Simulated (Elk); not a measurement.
## BaS under changes of volume

One of the cells (32.576 Å³/atom); the others are scaled copies at fixed shape and fractional positions:

```xyz
2
Lattice="0.0000 3.1938 3.1938 3.1938 0.0000 3.1938 3.1938 3.1938 0.0000" Properties=species:S:1:pos:R:3 pbc="T T T"
Ba    0.0000    0.0000    0.0000
S     3.1938    3.1938    3.1938
```

* Program: Elk 11.2.3 (patched build)
* Functional: LDA
* Potentials or basis: APW+lo converged
* rgkmax: 10
* k mesh: 7 × 7 × 7
* Occupations: fermi-dirac, width 0.05 eV
* Spin: no spin polarisation

```tsv
volume (Å³/atom)	energy over the lowest point (meV/atom)	gap on the mesh (eV)
30.622	0.00	1.96
31.273	0.73	2.00
31.925	5.49	2.03
32.576	?	?
33.228	25.42	2.09
33.879	39.84	2.12
34.531	56.80	2.14
```

Problem. What does the run at 32.576 Å³/atom give?

Solution. Energy over the lowest point 13.85 meV/atom; gap on the mesh 2.07 eV.

Worked out: A Birch-Murnaghan fit of order 3 (a polynomial in V^(-2/3)) to the other rows has its minimum at 30.84 Å³/atom with B0 = V·E''(V) = 51 GPa and B' = 4.5. It gives 13.85 meV/atom at 32.576 Å³/atom, against the run's 13.85. A straight line through the other rows of the gap, of slope 1.5 eV per unit of ln V, gives 2.06 eV, against the run's 2.07.

Energies are extrapolated to zero smearing.

Caveats: spin-orbit coupling is left out, which moves the levels of the heavy elements; an odd mesh through Γ misses points on the zone boundary, where band edges often lie.

Time and hardware: 7 timed runs behind this (LDA equation of state; inputs of 2 atoms) took 18 to 22 s of wall time each (median 20 s), on 4 threads of Intel Xeon Platinum 8488C (Sapphire Rapids). Launch command: `OMP_NUM_THREADS=4 elk`. The hosts were shared, so the times are rough.
